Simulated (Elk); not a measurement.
Sb: single point with PBE

The system is Sb.

```xyz
1
Lattice="-1.8713 1.8713 1.8713 1.8713 -1.8713 1.8713 1.8713 1.8713 -1.8713" Properties=species:S:1:pos:R:3 pbc="T T T"
Sb    0.0000    0.0000    0.0000
```

This isn't the form of Sb at room conditions, which is rhombohedral.

```yaml
Program: Elk 11.2.3 (patched build)
Task: single point
Functional: PBE
Potentials_or_basis: APW+lo converged
rgkmax: 10
k_mesh: 10 × 10 × 10
Occupations: fermi-dirac, width 0.05 eV
Spin: no spin polarisation
```

```
Band gap on the k mesh               : none (metal or under the smearing width)
Density of states at the Fermi level : 1.17 states/eV per cell
```

Levels at points of the mesh, in eV from the Fermi level:
```tsv
k point	band 6	band 7	band 8	band 9	band 10	band 11
(0.00, 0.00, 0.00)	-13.05	5.71	5.71	5.71	11.40	11.40
(0.50, 0.00, 0.00)	-8.83	-5.75	1.76	3.84	6.63	7.16
(0.50, 0.50, 0.50)	-5.46	-2.05	-2.05	-2.05	2.94	2.94
```

Wall time 22 s on 2 threads of Arm Neoverse V1, on a shared host, peak memory 0.11 GiB.

Caveat: some core charge leaks from the spheres. The run has no spin-orbit coupling, so splittings on Sb are missing.
